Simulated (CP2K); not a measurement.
The system is TaRu.

```
Ta Ru
1.0
     3.05300    0.00000    0.00000
     0.00000    3.05300    0.00000
     0.00000    0.00000    3.38900
Ta Ru
1 1
Direct
  0.50000 0.50000 0.50000
  0.00000 0.00000 0.00000
```

- Program: CP2K 2026.2
- Task: relaxation of cell and atoms
- Functional: LDA
- Potentials or basis: POTENTIAL_UZH Ta GTH-PBE-q13, Ru GTH-PBE-q16; TZVP-MOLOPT-PBE-GTH basis
- Density cutoff: 9184 eV
- k mesh: 7 × 7 × 6
- Occupations: fermi-dirac, width 0.05 eV
- Spin: no spin polarisation

At the start: pressure -9.0 GPa; volume 15.79 Å³/atom.

Where does the relaxation end?

Over 10 steps the energy falls by 16.1 meV/atom and the volume is 15.26 Å³/atom (-3.4 %); space group P4/mmm (No. 123, to 0.05 Å).

The path:
```tsv
step	energy change (eV)	largest force (eV/Å)	volume (Å³)
1	0.0000	0.0000	31.59
2	-0.0090	0.0000	31.42
3	-0.0305	0.0000	30.49
4	-0.0307	0.0000	30.54
5	-0.0310	0.0000	30.57
6	-0.0316	0.0000	30.61
7	-0.0320	0.0000	30.59
8	-0.0322	0.0000	30.55
9	-0.0322	0.0000	30.53
10	-0.0322	0.0000	30.53
```

Final structure:
```xyz
2
Lattice="3.0297 0.0000 0.0000 0.0000 3.0297 0.0000 0.0000 0.0000 3.3261" Properties=species:S:1:pos:R:3 pbc="T T T"
Ta    1.5148    1.5148    1.6630
Ru    0.0000    0.0000    0.0000
```

Caveat: the potentials were made for another functional, which shifts forces and pressure; the basis of atomic orbitals isn't converged, which shifts pressures, moduli and gaps.

The LDA cell relaxation behind this (2 atoms in its input) took 9.6 min (wall time) on one thread of Arm Neoverse V2. Command: `OMP_NUM_THREADS=1 cp2k.psmp -i taru_vcrelax.inp -o taru_vcrelax.out`. The host was shared with other jobs, which can slow a run.
